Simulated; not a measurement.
## Relaxation of TaRu

Method: DFT PBEsol, scalar-relativistic, plane waves, PAW. Run with 420 eV cutoff, 14×14×14 k-mesh, Gaussian smearing of 0.10 eV, no spin polarisation.

What was changed: relaxed at 30 GPa.

Spin–orbit coupling is left out, which can shift energies with elements as heavy as these.

Other phases may be more stable at this pressure.

Input:

```yaml
crystal:
  lattice:
    - [3.0439155194, 0.0, 0.0]
    - [0.0, 3.0439155194, 0.0]
    - [0.0, 0.0, 3.0439155194]
  atoms:
    - { symbol: Ta, position: [0.5, 0.5, 0.5] }
    - { symbol: Ru, position: [0.0, 0.0, 0.0] }
basis:
  ecutwfc: 420
kpoints:
  mp_grid: { grid: [14, 14, 14] }
hamiltonian:
  xc: pbesol
scf:
  occupations: { method: gaussian, width: 0.1 }
output:
  forces: true
  stress: true
  eigenvalues: true
relax:
  adjacent_minimum: "off"
  f_tol: 0.008
  max_steps: 50
  cell: { stress_tol: 0.08, p_target: 30.0 }
```

F is the free energy. Steps run on the plane waves of an earlier cell, but the last one, and at times one on the way, on a freshly chosen basis, so a repeated geometry can differ a little in energy. The relaxation lowers the enthalpy F + PV at the target pressure, so F itself can rise.

Steps:

| step | F − F(1) (eV) | largest force component (eV/Å) | V (Å³/atom) | P (GPa) |
| --- | --- | --- | --- | --- |
| 1 | 0.0000 | 0.000 | 14.102 | 30.66 |
| 2 | -0.0256 | 0.000 | 14.171 | 28.74 |
| 3 | -0.0090 | 0.000 | 14.125 | 30.00 |
| 4 | -0.0090 | 0.000 | 14.125 | 30.00 |

Relaxed structure:

```yaml
crystal:
  lattice:
    - [3.04563, 0.00000, 0.00000]
    - [0.00000, 3.04563, 0.00000]
    - [0.00000, 0.00000, 3.04563]
  atoms:
    - { symbol: Ta, position: [0.50000, 0.50000, 0.50000] }
    - { symbol: Ru, position: [0.00000, 0.00000, 0.00000] }
```

The structure is cubic, space group Pm-3m (No. 221). Conventional cell: a = 3.046 Å, b = 3.046 Å, c = 3.046 Å, α = 90.00°, β = 90.00°, γ = 90.00°. Ta (site symmetry m-3m) has 8 Ru at 2.64 Å as nearest neighbours. Ru (site symmetry m-3m) has 8 Ta at 2.64 Å as nearest neighbours.

The run converged. The run took about 10 core-seconds.